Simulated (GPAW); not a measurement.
# TbS (P1) in GPAW: single point with PBE

Aim: the single point of TbS with PBE.

Program: GPAW 26.7.0. These are calculated values, not measurements. Logs are shortened: lines on timing, memory, paths and dates and some standing lists are left out, and cuts for length are marked. The log counts tension as positive stress, the text compression.

## 1. The cell of the first run

The typed cell holds 2 atoms: a = 3.900 Å, b = 3.900 Å, c = 3.900 Å, α = 60.00°, β = 60.00°, γ = 60.00°.

## 2. Single point, PBE, collinear spin, ferromagnetic start (atoms moved at random, drawn with an rms of 0.05 Å)

The input, run.py:

```python
from ase.dft.bandgap import bandgap
from ase.io import read, write
from ase.units import GPa
from gpaw import GPAW, PW

atoms = read('TbS.xyz')
atoms.set_initial_magnetic_moments([6.0, 0.0])

calc = GPAW(mode=PW(800),
            xc='PBE',
            kpts={'size': (8, 8, 8), 'gamma': True},
            occupations={'name': 'fermi-dirac', 'width': 0.05},
            nbands=26,
            convergence={'density': 1e-05, 'energy': 1e-05},
            maxiter=150,
            txt='gpaw.txt')
atoms.calc = calc
energy = atoms.get_potential_energy()
forces = atoms.get_forces()
stress = atoms.get_stress()
calc.write('gs.gpw')
write('result.traj', atoms)
print(f'Energy: {energy:.6f} eV')
print('Forces (eV/A):')
print(forces.round(4))
print('Stress (GPa):', (stress / GPa).round(3))
print('Moments:', calc.get_magnetic_moments().round(3))
print('Fermi level:', round(calc.get_fermi_level(), 4), 'eV')
print(f'Gap: {bandgap(calc)[0]:.4f} eV, direct: {bandgap(calc, direct=True)[0]:.4f} eV')
```

The input, TbS.xyz:

```xyz
2
Lattice="0.0000000000 2.7580000000 2.7580000000 2.7580000000 0.0000000000 2.7580000000 2.7580000000 2.7580000000 0.0000000000" Properties=species:S:1:pos:R:3 pbc="T T T"
Tb    -0.0592694200     -0.0427241780      0.0158502260
S      2.8012840520      2.7928914580      2.7948772180
```

Potentials or basis: GPAW PAW data sets (gpaw-data 1.2.1), pw.

Started as:

```
> OMP_NUM_THREADS=1 python run.py
```

gpaw.txt:

```text
__  _  _
 | _ |_)|_||  |
 |__||  | ||/\| - 26.7.0

Input parameters:
  mode=PW(ecut=800.0),
  convergence={'density': 1e-05, 'energy': 1e-05},
  kpts=MonkhorstPack(size=(8, 8, 8), gamma=True),
  maxiter=150,
  nbands=26,
  occupations=Occupations(name='fermi-dirac', width=0.05),
  xc=XC(name='PBE')

Diagonalizing LCAO Hamiltonian
Converting LCAO to pw mode

                S

       Tb

Atoms  # Å, Bohr magnetons
|   | symbol |         x |         y |        z |    initial magnetic moments |
|---|--------|-----------|-----------|----------|-----------------------------|
| 0 |     Tb | -0.059269 | -0.042724 | 0.015850 | ( 0.0000,  0.0000,  6.0000) |
| 1 |      S |  2.801284 |  2.792891 | 2.794877 | ( 0.0000,  0.0000,  0.0000) |

Unit cell  # Å
| periodic |        x |        y |        z |  lengths |    angles |
|----------|----------|----------|----------|----------|-----------|
|      yes | 0.000000 | 2.758000 | 2.758000 | 3.900401 | 60.000000 |
|      yes | 2.758000 | 0.000000 | 2.758000 | 3.900401 | 60.000000 |
|      yes | 2.758000 | 2.758000 | 0.000000 | 3.900401 | 60.000000 |

Number of symmetries: 1
Symmetry operations  # r_c * U_cc + t_c -> r_c
|   | kind |            matrix            |
|---|------|------------------------------|
| 0 |  E   |  1, 0, 0,  0, 1, 0,  0, 0, 1 |

BZ-sampling:
  Number of BZ points: 512
  Number of IBZ points: 260

  Monkhorst-Pack size: [8, 8, 8]
  Monkhorst-Pack shift: [0.0625, 0.0625, 0.0625]

K-points  # in reciprocal-cell coordinates
|     |                                coordinates |     weight |
|-----|--------------------------------------------|------------|
|   0 | (  0.00000000,   0.00000000,   0.00000000) | 0.00195312 |
|   1 | (  0.00000000,   0.00000000,   0.12500000) | 0.00390625 |
|   2 | (  0.00000000,   0.00000000,   0.25000000) | 0.00390625 |
|   3 | (  0.00000000,   0.00000000,   0.37500000) | 0.00390625 |
|   4 | (  0.00000000,   0.00000000,   0.50000000) | 0.00195312 |
|   5 | (  0.00000000,   0.12500000,  -0.37500000) | 0.00390625 |
|   6 | (  0.00000000,   0.12500000,  -0.25000000) | 0.00390625 |
|   7 | (  0.00000000,   0.12500000,  -0.12500000) | 0.00390625 |
|   8 | (  0.00000000,   0.12500000,   0.00000000) | 0.00390625 |
|   9 | (  0.00000000,   0.12500000,   0.12500000) | 0.00390625 |
| ... |                                            |            |
| 259 | (  0.50000000,   0.50000000,   0.50000000) | 0.00195312 |

Plane wave coefficients: 2180
Cutoff: 800.0 eV

Spin-components: 2 (collinear spins)
Bands:           26
Projectors:      13
Spin-degeneracy: 1
Datatype:        complex128

Density:
  Valence electrons: 25.0
  Components: 2
  Grid points: [27 27 27]
  Charge: 0.0  # |e|

Potential:
  Grid points: [27 27 27]

species:
  Tb:
    name:    Terbium
    Z:       65.0
    valence: 19
    core:    46
    charge:  0.0  # [|e|]
    compensation charges:
      type: gauss
      rc: 0.35  # [Å]
      lmax: 2
    cutoffs:
      filter: 1.17  # [Å]
      core: 1.82  # [Å]
    projectors
    | kind |    occ | energy [eV] | rcut [Å] |
    |------|--------|-------------|----------|
    |   5s |  2.000 |     -47.485 |    1.164 |
    |   6s |  2.000 |      -3.705 |    1.164 |
    |   5p |  6.000 |     -24.831 |    1.164 |
    |   6p |  0.000 |      -1.172 |    1.164 |
    |   5d |  0.000 |      -1.301 |    1.164 |
    |   4f |  9.000 |      -3.024 |    1.164 |
    |    d |        |      25.911 |    1.164 |
    |    f |        |      24.187 |    1.164 |

    Using partial waves for Tb as LCAO basis

  S:
    name:    Sulfur
    Z:       16.0
    valence: 6
    core:    10
    charge:  0.0  # [|e|]
    compensation charges:
      type: gauss
      rc: 0.24  # [Å]
      lmax: 2
    cutoffs:
      filter: 1.77  # [Å]
      core: 1.66  # [Å]
    projectors
    | kind |    occ | energy [eV] | rcut [Å] |
    |------|--------|-------------|----------|
    |   3s |  2.000 |     -17.254 |    0.974 |
    |   3p |  4.000 |      -7.008 |    0.979 |
    |    s |        |       9.957 |    0.974 |
    |    p |        |      20.203 |    0.979 |
    |    d |        |       0.000 |    0.900 |

    Using partial waves for S as LCAO basis

Reference energy: -329472.866515  # eV

eigensolver:
  PPCG
  Converge bands: occupied
  niter=2

density mixing:
  MSR1-Mixer
  Pratt-step length: 0.05
  Maximum mixing coefficient: 0.75
  Old densities: 10
  SVD Regularization: 0.005
  Good broyden scale: 1.0
  Trust region scale: 1.0
  Backstep threshold: 4.0
  History deletion threshold: 6.0
  Fourier metric: weight=20.0, sigma=0.015

occupation numbers:
  Fermi-Dirac:
    width: 0.0500  # eV

poisson solver:
  ecut: 6400.0  # eV

xc functional:
  name: PBE with 2 nearest neighbor stencil

convergence criteria:
- Maximum integral of absolute [dens]ity change: 1e-05 electrons / valence electron
- Maximum [total energy] change in last 3 cyles: 1e-05 eV / valence electron
- Maximum integral of absolute [eigenst]ate change: 4e-08 eV^2 / valence electron
maximum number of iterations: 150

SCF iterations
|iter     | |      energy | eigst |  dens |  magmom |
|---------|-|-------------|-------|-------|---------|
|iter:   1| |  -18.323207 | -0.15 |       |  +5.8314|
|iter:   2| |  -16.789087 | -1.86 | -0.86 |  +5.7882|
|iter:   3| |  -15.889090 | -1.05 | -0.96 |  +5.6025|
|iter:   4| |  -15.652477 | -2.01 | -1.05 |  +5.6958|
|iter:   5| |  -15.794469 | -2.45 | -1.35 |  +5.6247|
|iter:   6| |  -15.704950 | -2.31 | -1.31 |  +5.6213|
|iter:   7| |  -15.705773 | -4.07 | -2.41 |  +5.5996|
|iter:   8| |  -15.706000 | -5.33 | -2.42 |  +5.5948|
|iter:   9| |  -15.706682 | -5.07 | -2.69 |  +5.5692|
|iter:  10| |  -15.706679 | -5.74 | -2.97 |  +5.5593|
|iter:  11| |  -15.706694c| -6.31 | -3.19 |  +5.5542|
|iter:  12| |  -15.706797c| -6.59 | -3.42 |  +5.5504|
|iter:  13| |  -15.706758c| -7.29 | -3.73 |  +5.5498|
|iter:  14| |  -15.706758c| -8.34c| -4.22 |  +5.5491|
|iter:  15| |  -15.706763c| -7.95c| -4.44 |  +5.5490|
|iter:  16| |  -15.706766c| -8.02c| -4.75 |  +5.5489|
|iter:  17| |  -15.706766c| -9.20c| -5.65c|  +5.5489|

Converged in 17 steps
Energy contributions relative to reference atoms: (reference = -329472.866515)

Energy contributions:
  Kinetic:         -41.250977
  Coulomb:          35.978205
  Zero:              1.415781
  External:          0.000000
  Xc:              -11.803652
  Entropy:          -0.092245
  Spinorbit:         0.000000
  ----------------------------
  Free energy:     -15.752888
  Extrapolated:    -15.706766

dipole moment: (28.530386, -0.933657, 0.372375)  # |e|*Ang

Total magnetic moment: (0.000000, 0.000000, 5.548864)

Local magnetic moments
|        x |        y |         z |
|----------|----------|-----------|
| 0.000000 | 0.000000 |  5.601063 |  # Tb   0
| 0.000000 | 0.000000 | -0.011967 |  # S    1

Fermi level: 10.751
Eigenvalues  # (at kpt = [0.000, 0.000, 0.000])
| band index |      eig [eV] | occ [0-1] |      eig [eV] | occ [0-1] |
|------------|---------------|-----------|---------------|-----------|
|          0 |       -35.485 |     1.000 |       -32.995 |     1.000 |
|        ... |               |           |               |           |
|          4 |        -4.038 |     1.000 |        -4.018 |     1.000 |
|          5 |         6.128 |     1.000 |         7.363 |     1.000 |
|          6 |         6.130 |     1.000 |         7.367 |     1.000 |
|          7 |         6.137 |     1.000 |         7.369 |     1.000 |
|          8 |         6.550 |     1.000 |        10.705 |     0.714 |
|          9 |         6.662 |     1.000 |        10.973 |     0.012 |
[... 8 lines left out ...]
|         18 |        12.015 |     0.000 |        12.359 |     0.000 |
|         19 |        12.091 |     0.000 |        12.481 |     0.000 |
|        ... |               |           |               |           |
|         25 |        27.546 |     0.000 |        27.975 |     0.000 |

No gap
No difference between direct/indirect transitions

Forces  # eV/Ang
|        x |        y |        z |
|----------|----------|----------|
|  0.79484 |  0.59282 |  0.15781 |  # Tb   0
| -0.79486 | -0.59282 | -0.15782 |  # S    1

Stress tensor  # eV/Ang^3
|         x |         y |         z |
|-----------|-----------|-----------|
| -0.028567 |  0.001831 |  0.000483 |
|  0.001831 | -0.024747 |  0.000359 |
|  0.000483 |  0.000359 | -0.019997 |

# Writing to gs.gpw (mode='')
```

stdout:

```text
Energy: -15.706766 eV
Forces (eV/A):
[[ 0.7948  0.5928  0.1578]
 [-0.7949 -0.5928 -0.1578]]
Stress (GPa): [-4.577 -3.965 -3.204  0.057  0.077  0.293]
Moments: [ 5.601 -0.012]
Fermi level: 10.7511 eV
Gap: 0.0000 eV, direct: 0.0000 eV
```

It took 23 min on 1 thread of Intel Xeon Platinum 8259CL at 2.50GHz (Skylake/Cascade Lake), shared host; peak memory 0.83 GiB.

Results:

| Property | Result |
| --- | --- |
| Free energy | -15.7529 eV |
| Pressure | 3.9 GPa |
| Largest force | 1.004 eV/Å |
| Band gap on the k mesh | none (metal or under the smearing width) |
| Net moment | 5.55 μB per cell |
| Site moments | Tb +5.60; S -0.01 μB |

Forces in eV/Å, atoms in the order of the input:
```
Tb   0.795  0.593  0.158
S   -0.795 -0.593 -0.158
```

Caveat: one-centre terms of the f shell are cut off; the magnetic or orbital state may not be the lowest; spin-orbit coupling is left out, which moves the levels of the heavy elements; without U or exact exchange the f levels are misplaced, which can close gaps and shift moments and volumes. The state reached can hang on the start; a lower one may exist.
